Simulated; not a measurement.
Space group Pm-3m (No. 221). a = 4.277 Å, b = 4.277 Å, c = 4.277 Å, α = 90.00°, β = 90.00°, γ = 90.00°
```
atom site symmetry x y z
   K    1b m-3m  0.5000  0.5000  0.5000
  Mn    1a m-3m  0.0000  0.0000  0.0000
   F    3d    4/mm.m  0.5000  0.0000  0.0000
```

Equation of state of this KMnF$_{3}$ structure (not necessarily the ground state), with shape and atoms relaxed at each volume where symmetry leaves them free. Level of theory: DFT PBE+U, scalar-relativistic, plane waves, PAW.

Plane waves to 420 eV, a k mesh through Γ of 6×6×6 on the computed 5-atom cell and Gaussian smearing (0.02 eV); U_eff Mn 3.90 eV on the d shells (Löwdin-orthogonalised atomic orbitals); collinear spin.

```
V (Å³/atom) E − E(largest V) (meV/atom) P (GPa) gap on mesh (eV)
     13.770                        29.23    10.24              2.52
     14.239                         4.03     7.00              2.57
     14.709                       -12.31     4.27              2.62
     15.178                       -21.36     1.97              2.66
     15.648                       -24.25     0.02              2.70
     16.117                       -21.80    -1.63              2.74
     16.587                       -14.94    -3.03              2.78
     17.212                         0.00    -4.56              2.81
```

**Question.** Fit a third-order Birch–Murnaghan equation to E(V).

**Answer.** V0 = 15.65 Å³/atom, B0 = 60 GPa, B0' = 4.6.

The state reached may not be the lowest one. The cell holds one magnetic atom, so it can only be ferromagnetic; an antiferromagnetic order may lie lower.

Symmetry holds off the tilts and polar distortions that many cubic perovskites undergo.

Cost: 8 runs of about 2.3 core-minutes in all, on Arm Neoverse V1 (shared hosts).